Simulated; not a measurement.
Crystal: Bi2Se3 (Paraguanajuatite).

```
CELL_PARAMETERS angstrom
2.07150 1.19598 9.54533
-2.07150 1.19598 9.54533
0.00000 -2.39196 9.54533
ATOMIC_POSITIONS crystal
Bi 0.59920 0.59920 0.59920
Bi 0.40080 0.40080 0.40080
Se 0.78830 0.78830 0.78830
Se 0.21170 0.21170 0.21170
Se 0.00000 0.00000 0.00000
```

| Property | Result |
| --- | --- |
| Program | unnamed code |
| Task | relaxation of cell and atoms |
| Functional | RPBE |
| Dispersion | D3(BJ) |
| Potentials or basis | built-in PAW |
| Cutoff | 420 eV (not typed: the program's choice for these potentials) |
| k mesh | 8 × 8 × 8 |
| Occupations | fermi-dirac, width 0.05 eV |
| Spin | no spin polarisation |

At the start: volume 28.38 Å³/atom.

**Question.** How do energy, volume and symmetry change on relaxing?

**Answer.** It ends after 7 steps and the volume is 22.68 Å³/atom (-20.1 %); space group R-3m (No. 166, to 0.05 Å).

Step by step:
```
step  energy change (eV)  largest force (eV/Å)  volume (Å³)
   1              0.0000                0.4923       141.89
   2             -0.8033                0.6198       123.34
   3             -1.0253                0.3044       115.27
   4             -1.0467                0.0514       114.02
   5             -1.0478                0.0091       113.22
   6             -1.0479                0.0019       113.39
   7             -1.0439                0.0013       113.39
```

Final structure:
```
CELL_PARAMETERS angstrom
1.89944 1.09664 9.07229
-1.89944 1.09664 9.07229
0.00000 -2.19328 9.07229
ATOMIC_POSITIONS crystal
Bi 0.59792 0.59792 0.59792
Bi 0.40208 0.40208 0.40208
Se 0.79682 0.79682 0.79682
Se 0.20318 0.20318 0.20318
Se 0.00000 0.00000 0.00000
```

Caveat: the volume moved by over 15 %; the plane-wave basis is chosen anew once the cell has moved, so the energies of steps on either side of that aren't comparable; the volume moved by -20 % from the deposited cell, more than functionals usually miss; pairwise dispersion overbinds metals, which lowers pressure and volume; the PAW data sets come from PBE, with cores solved anew for the run's functional, which leaves a small shift of forces and pressure.

The RPBE+D3(BJ) cell relaxation behind this (5 atoms in its input) took 3 min of wall time on 2 threads of Intel Xeon at 2.5 GHz (Skylake/Cascade Lake), with a peak memory of 0.7 GiB. The command was `dft run input.yaml --threads 2 --pin off --max-ram 5632MiB --backend cpu --events-out ev --progress --plain --runs-dir out`. The host was shared, and the program was a development build.
